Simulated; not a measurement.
# CrTe2 (P-3m1): equation of state

An exercise on one series of results from a longer session: the logs are not shown, and one member is left open.

Program: an electronic-structure code. Level of theory: DFT PBE+U (U_eff = 3.7 eV on Cr 3d), scalar-relativistic, plane waves, PAW. These are calculated values, not measurements.

These runs use a low cutoff (300 eV) and a coarse mesh on purpose, to show what cheap settings give: their numbers aren't properties of the material.

The runs add the D3(BJ) dispersion term to the functional named.

### The structure to begin with

The structure is trigonal, space group P-3m1 (No. 164). The conventional cell has a = 4.013 Å, b = 4.013 Å, c = 5.520 Å, α = 90.00°, β = 90.00°, γ = 120.00°. Cr (site symmetry -3m) has 6 Te at 2.76 Å as nearest neighbours. Around Te (site symmetry 3m) lie 3 Cr at 2.76 Å.

Structure file:

```cif
data_structure
_symmetry_space_group_name_H-M 'P 1'
_symmetry_Int_Tables_number 1
_cell_length_a 4.0128
_cell_length_b 4.0128
_cell_length_c 11.0407
_cell_angle_alpha 90.000
_cell_angle_beta 90.000
_cell_angle_gamma 120.000
_cell_volume 153.96
loop_
_atom_site_label
_atom_site_type_symbol
_atom_site_fract_x
_atom_site_fract_y
_atom_site_fract_z
_atom_site_occupancy
Cr1 Cr 0.00000 0.00000 0.25000 1
Te1 Te 0.33333 0.66667 0.11381 1
Te2 Te 0.66667 0.33333 0.38619 1
Cr2 Cr 0.00000 0.00000 0.75000 1
Te3 Te 0.33333 0.66667 0.61381 1
Te4 Te 0.66667 0.33333 0.88619 1
```

An earlier run at PBE+U (U_eff = 3.7 eV on Cr 3d) left this cell at 25.661 Å³/atom and 0.01 GPa (6×6×2 mesh). The large moments point both ways and cancel.

Volume factors to run: 0.980, 1.020, 0.960, 1.040.

Set-up of the first run:

Input file input.yaml:

```yaml
crystal:
  lattice:
    - [3.9858547677, 0.0, 0.0]
    - [-1.9929273839, 3.4518514846, 0.0]
    - [0.0, 0.0, 10.9666395065]
  atoms:
    - { symbol: Cr, position: [0.0, 0.0, 0.25], spin: 4.02 }
    - { symbol: Te, position: [0.3333333333, 0.6666666667, 0.1138138337] }
    - { symbol: Te, position: [0.6666666667, 0.3333333333, 0.3861861663] }
    - { symbol: Cr, position: [0.0, 0.0, 0.75], spin: -4.02 }
    - { symbol: Te, position: [0.3333333333, 0.6666666667, 0.6138138323] }
    - { symbol: Te, position: [0.6666666667, 0.3333333333, 0.8861861677] }
basis:
  ecutwfc: 300
  ecutrho_ratio: 4
kpoints:
  mp_grid: { grid: [6, 6, 2] }
hamiltonian:
  xc: pbe
  hubbard:
    sites:
      - { species: Cr, l: d, u_eff: 3.7, starting_ns: start.occupation_matrices }
    ns_hold: { iters: 6 }
  dispersion: d3bj
scf:
  occupations: { method: gaussian, width: 0.05 }
  lower_state_search: "off"
output:
  forces: true
  stress: true
  eigenvalues: true
  populations: true
magnetization:
  spin_polarized: true
relax:
  f_tol: 0.01
  max_steps: 40
  cell: { stress_tol: 0.1, fix: [volume] }
```

The open shells start from the occupation matrices of the run at the neighbouring geometry (file start.occupation_matrices).

Run with:

```sh
$ dft run input.yaml --threads 2 --pin off --max-ram 5120MiB --backend cpu --events-out ev --progress --plain --runs-dir out
```

Steps of the session up to this table: Scaling the volume by 0.980; Scaling the volume by 1.020; Volume × 0.960; Volume × 1.040.

One table of the session follows, with a row left open; its other results are not shown here.

It belongs to the step «The fit». 

| volume (Å³/atom) | energy (meV/atom) | pressure (GPa) | moment of atom 1 (μB) |
| --- | --- | --- | --- |
| 24.634 | 5.61 | 2.35 | 3.60 |
| 25.148 | ? | ? | ? |
| 25.661 | 0.00 | 0.01 | 3.65 |
| 26.174 | 0.06 | -0.91 | 3.68 |
| 26.687 | 3.86 | -1.74 | 3.70 |

Q: Estimate the row for volume (Å³/atom) = 25.148 from the others.

Worked estimate for «energy (meV/atom)». A straight line through the neighbours (24.634, 5.61) and (25.661, 0.00) gives 5.61 + (0.00 − 5.61) × (25.148 − 24.634) / (25.661 − 24.634) = 2.80; a parabola fitted to 3 rows on both sides gives 1.85.

**Answer.** energy (meV/atom): 1.00; pressure (GPa): 1.09; moment of atom 1 (μB): 3.63. In «energy (meV/atom)» the line misses by +1.80 and the parabola by +0.85.

To keep in mind: Warnings in the runs' records: filled band counts differ across k points, cutoff below recommended, anti translation declined, stability check not made.

Run times: 5 of the runs behind this (inputs of 6 atoms) took 34 to 60 s of wall time each (median 51 s), on 2 threads of Arm Neoverse V1. The hosts were shared, and the program was a development build.
